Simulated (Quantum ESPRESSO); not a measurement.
# AlP (P1) in Quantum ESPRESSO: convergence with number of bands

Aim: find how far number of bands must go before the results for AlP settle, at PBEsol. This setting moves, with any that are tied to it; all else stays.

Everything below comes from runs of Quantum ESPRESSO 7.5. Logs are shortened: lines on timing, memory, paths and dates and some standing lists are left out, and cuts for length are marked.

### Step 1. The cell of the first run

The typed cell holds 2 atoms: a = 3.854 Å, b = 3.854 Å, c = 3.854 Å, α = 60.00°, β = 60.00°, γ = 60.00°.

The cell isn't the ideal one: atoms moved at random, drawn with an rms of 0.15 Å.

### Step 2. With number of bands 5

Input file pw.in:

```
&CONTROL
  calculation = 'scf'
  prefix = 'pwscf'
  outdir = './tmp'
  pseudo_dir = './pseudo'
  tprnfor = .true.
  tstress = .true.
  disk_io = 'nowf'
/
&SYSTEM
  ibrav = 0
  nat = 2
  ntyp = 2
  ecutwfc = 44
  nbnd = 5
  occupations = 'smearing'
  smearing = 'mv'
  degauss = 0.00999582
/
&ELECTRONS
  conv_thr = 4d-10
  electron_maxstep = 120
  mixing_beta = 0.5
/
ATOMIC_SPECIES
P     30.9738 P.upf
Al    26.9815 Al.upf
CELL_PARAMETERS angstrom
   0.0000000000    2.7255000000    2.7255000000
   2.7255000000    0.0000000000    2.7255000000
   2.7255000000    2.7255000000    0.0000000000
ATOMIC_POSITIONS crystal
P      0.7358320000    0.7876570000    0.6813600000
Al     0.0093070000    0.0190800000    0.0245680000
K_POINTS automatic
8 8 8 0 0 0
```

Potentials or basis: PseudoDojo 0.4.1 SR PBEsol standard.

The run is started by

```bash
> OMP_NUM_THREADS=1 pw.x -in pw.in > pw.out
```

It took 27 s on 1 thread of Arm Neoverse V1, shared host; peak memory 0.06 GiB.

What came out:

* Free energy: -251.8870 eV
* Pressure: 5.9 GPa
* Largest force: 4.357 eV/Å
* Band gap on the k mesh: 0.37 eV, indirect (least direct gap 2.31 eV)

### Step 3. With number of bands 6

Edit pw.in of step 2 so:

```diff
@@ -14,3 +14,3 @@
   ecutwfc = 44
-  nbnd = 5
+  nbnd = 6
   occupations = 'smearing'
```

Potentials or basis: PseudoDojo 0.4.1 SR PBEsol standard.

The run is started by

```bash
> OMP_NUM_THREADS=1 pw.x -in pw.in > pw.out
```

It took 29 s on 1 thread of Arm Neoverse V1, shared host; peak memory 0.06 GiB.

What came out:

| Property | Result |
| --- | --- |
| Free energy | -251.8870 eV |
| Pressure | 5.9 GPa |
| Largest force | 4.357 eV/Å |
| Band gap on the k mesh | 0.37 eV, indirect (least direct gap 2.31 eV) |

### Step 4. With number of bands 7

Edit pw.in of step 3 so:

```diff
@@ -14,3 +14,3 @@
   ecutwfc = 44
-  nbnd = 6
+  nbnd = 7
   occupations = 'smearing'
```

The run is started by

```bash
> OMP_NUM_THREADS=1 pw.x -in pw.in > pw.out
```

Run time: 33 s. Hardware: 1 thread of Arm Neoverse V1, shared host; peak memory 0.07 GiB.

What came out:

```yaml
Free_energy: -251.8870 eV
Pressure: 5.9 GPa
Largest_force: 4.357 eV/Å
Band_gap_on_the_k_mesh: 0.37 eV, indirect (least direct gap 2.31 eV)
```

### Step 5. With number of bands 9

Edit pw.in of step 4 so:

```diff
@@ -14,3 +14,3 @@
   ecutwfc = 44
-  nbnd = 7
+  nbnd = 9
   occupations = 'smearing'
```

The run is started by

```bash
> OMP_NUM_THREADS=1 pw.x -in pw.in > pw.out
```

Run time: 37 s. Hardware: 1 thread of Arm Neoverse V1, shared host; peak memory 0.08 GiB.

It converged, with:

```
Free energy            : -251.8870 eV
Pressure               : 5.9 GPa
Largest force          : 4.357 eV/Å
Band gap on the k mesh : 0.37 eV, indirect (least direct gap 2.31 eV)
```

### Step 6. With number of bands 13

Edit pw.in of step 5 so:

```diff
@@ -14,3 +14,3 @@
   ecutwfc = 44
-  nbnd = 9
+  nbnd = 13
   occupations = 'smearing'
```

Potentials or basis: PseudoDojo 0.4.1 SR PBEsol standard.

The run is started by

```bash
> OMP_NUM_THREADS=1 pw.x -in pw.in > pw.out
```

Wall time 47 s (1 thread of Arm Neoverse V1, shared host); peak memory 0.1 GiB.

It converged, with:

```yaml
Free_energy: -251.8870 eV
Pressure: 5.9 GPa
Largest_force: 4.357 eV/Å
Band_gap_on_the_k_mesh: 0.37 eV, indirect (least direct gap 2.31 eV)
```

### Step 7. With number of bands 21

Edit pw.in of step 6 so:

```diff
@@ -14,3 +14,3 @@
   ecutwfc = 44
-  nbnd = 13
+  nbnd = 21
   occupations = 'smearing'
```

Potentials or basis: PseudoDojo 0.4.1 SR PBEsol standard.

The run is started by

```bash
> OMP_NUM_THREADS=1 pw.x -in pw.in > pw.out
```

pw.out:

```text
This program is part of the open-source Quantum ESPRESSO suite
     for quantum simulation of materials; please cite
[... 6 lines left out ...]
     --------------------
     sticks:   dense  smooth     PW     G-vecs:    dense   smooth      PW
     Sum         649     649    199                10849    10849    1893

     Using Slab Decomposition

     bravais-lattice index     =            0
     lattice parameter (alat)  =       7.2838  a.u.
     unit-cell volume          =     273.2531 (a.u.)^3
     number of atoms/cell      =            2
     number of atomic types    =            2
     number of electrons       =         8.00
     number of Kohn-Sham states=           21
     kinetic-energy cutoff     =      44.0000  Ry
     charge density cutoff     =     176.0000  Ry
     scf convergence threshold =      4.0E-10
     mixing beta               =       0.5000
     number of iterations used =            8  plain     mixing
     Exchange-correlation= PBESOL
                           (   1   4  10   8   0   0   0)

     celldm(1)=   7.283834  celldm(2)=   0.000000  celldm(3)=   0.000000
     celldm(4)=   0.000000  celldm(5)=   0.000000  celldm(6)=   0.000000

     crystal axes: (cart. coord. in units of alat)
               a(1) = (   0.000000   0.707107   0.707107 )
               a(2) = (   0.707107   0.000000   0.707107 )
               a(3) = (   0.707107   0.707107   0.000000 )

     reciprocal axes: (cart. coord. in units 2 pi/alat)
               b(1) = ( -0.707107  0.707107  0.707107 )
               b(2) = (  0.707107 -0.707107  0.707107 )
               b(3) = (  0.707107  0.707107 -0.707107 )

     PseudoPot. # 1 for P  read from file:
     P.upf
     Pseudo is Norm-conserving + core correction, Zval =  5.0
     Generated using ONCVPSP code by D. R. Hamann
     Using radial grid of 1298 points,  6 beta functions with:
                l(1) =   0
                l(2) =   0
                l(3) =   1
                l(4) =   1
                l(5) =   2
                l(6) =   2

     PseudoPot. # 2 for Al read from file:
     Al.upf
     Pseudo is Norm-conserving + core correction, Zval =  3.0
     Generated using ONCVPSP code by D. R. Hamann
     Using radial grid of 1876 points,  6 beta functions with:
                l(1) =   0
                l(2) =   0
                l(3) =   1
                l(4) =   1
                l(5) =   2
                l(6) =   2

     atomic species   valence    mass     pseudopotential
     P                 5.00    30.97380     P ( 1.00)
     Al                3.00    26.98150     Al( 1.00)

     No symmetry found

   Cartesian axes

     site n.     atom                  positions (alat units)
         1        P      tau(   1) = (   1.0387519   1.0021061   1.0772694  )
         2        Al     tau(   2) = (   0.0308638   0.0239532   0.0200726  )

     number of k points=   260  Marzari-Vanderbilt smearing, width (Ry)=  0.0100

     Number of k-points >= 100: set verbosity='high' to print them.

     Dense  grid:    10849 G-vectors     FFT dimensions: (  32,  32,  32)

     Initial potential from superposition of free atoms

     starting charge       7.9975, renormalised to       8.0000
     Starting wfcs are    8 randomized atomic wfcs +   13 random wfcs

     Self-consistent Calculation

     iteration #  1     ecut=    44.00 Ry     beta= 0.50
     Davidson diagonalization with overlap
     ethr =  1.00E-02,  avg # of iterations =  7.8

     total energy              =     -18.49895823 Ry
     estimated scf accuracy    <       0.10814084 Ry

     iteration #  2     ecut=    44.00 Ry     beta= 0.50
     Davidson diagonalization with overlap
     ethr =  1.35E-03,  avg # of iterations =  1.1

     WARNING: integrated charge=     8.00027663, expected=     8.00000000

     total energy              =     -18.51331337 Ry
     estimated scf accuracy    <       0.00665086 Ry

     iteration #  3     ecut=    44.00 Ry     beta= 0.50
     Davidson diagonalization with overlap
     ethr =  8.31E-05,  avg # of iterations =  3.9

     WARNING: integrated charge=     8.00042701, expected=     8.00000000

     total energy              =     -18.51332676 Ry
     estimated scf accuracy    <       0.00115366 Ry

     iteration #  4     ecut=    44.00 Ry     beta= 0.50
     Davidson diagonalization with overlap
     ethr =  1.44E-05,  avg # of iterations =  3.6

     WARNING: integrated charge=     8.00045066, expected=     8.00000000

     total energy              =     -18.51335367 Ry
     estimated scf accuracy    <       0.00001205 Ry

     iteration #  5     ecut=    44.00 Ry     beta= 0.50
     Davidson diagonalization with overlap
     ethr =  1.51E-07,  avg # of iterations =  4.3

     WARNING: integrated charge=     8.00045344, expected=     8.00000000

     total energy              =     -18.51335463 Ry
     estimated scf accuracy    <       0.00000012 Ry

     iteration #  6     ecut=    44.00 Ry     beta= 0.50
     Davidson diagonalization with overlap
     ethr =  1.47E-09,  avg # of iterations =  2.2

     WARNING: integrated charge=     8.00045300, expected=     8.00000000

     total energy              =     -18.51335587 Ry
     estimated scf accuracy    <       0.00000002 Ry

     iteration #  7     ecut=    44.00 Ry     beta= 0.50
     Davidson diagonalization with overlap
     ethr =  2.08E-10,  avg # of iterations =  1.6

     End of self-consistent calculation

     Number of k-points >= 100: set verbosity='high' to print the bands.

     the Fermi energy is     6.0012 ev

     WARNING: integrated charge=     8.00045208, expected=     8.00000000

!    total energy              =     -18.51335604 Ry
     estimated scf accuracy    <          2.3E-10 Ry
     smearing contrib. (-TS)   =       0.00000534 Ry
     internal energy E=F+TS    =     -18.51336138 Ry

     The total energy is F=E-TS. E is the sum of the following terms:
     one-electron contribution =       3.26679065 Ry
     hartree contribution      =       1.84991845 Ry
     xc contribution           =      -6.27386937 Ry
     ewald contribution        =     -17.35620111 Ry

     convergence has been achieved in   7 iterations

     Forces acting on atoms (cartesian axes, Ry/au):

     atom    1 type  1   force =     0.08822912    0.12305585   -0.07612718
     atom    2 type  2   force =    -0.08822912   -0.12305585    0.07612718

     Total force =     0.239677     Total SCF correction =     0.000002

     Computing stress (Cartesian axis) and pressure

          total   stress  (Ry/bohr**3)                   (kbar)     P=       59.00
   0.00040406   0.00031834  -0.00082999           59.44       46.83     -122.10
   0.00031834   0.00017585  -0.00054417           46.83       25.87      -80.05
  -0.00082999  -0.00054417   0.00062332         -122.10      -80.05       91.69

=------------------------------------------------------------------------------=
   JOB DONE.
=------------------------------------------------------------------------------=
```

Wall time 65 s (1 thread of Arm Neoverse V1, shared host); peak memory 0.14 GiB.

Results:

```
Free energy            : -251.8870 eV
Pressure               : 5.9 GPa
Largest force          : 4.357 eV/Å
Band gap on the k mesh : 0.37 eV, indirect (least direct gap 2.31 eV)
```

### Step 8. Summary

```tsv
number of bands	energy less the tightest run, at zero smearing (meV/atom)	SCF cycles	CPU time (s)	peak memory (GiB)
5	0.00	9	27	0.06
6	0.00	9	29	0.06
7	0.00	9	33	0.07
9	0.00	9	37	0.08
13	0.00	8	47	0.1
21	0.00	7	65	0.14
```

Against the tightest run, the energy stays within 1 meV/atom from 5 on. The tightest run that finished is the yardstick and may itself not be fully converged.

Caveats: this smearing can shift energies of a crystal with a gap.
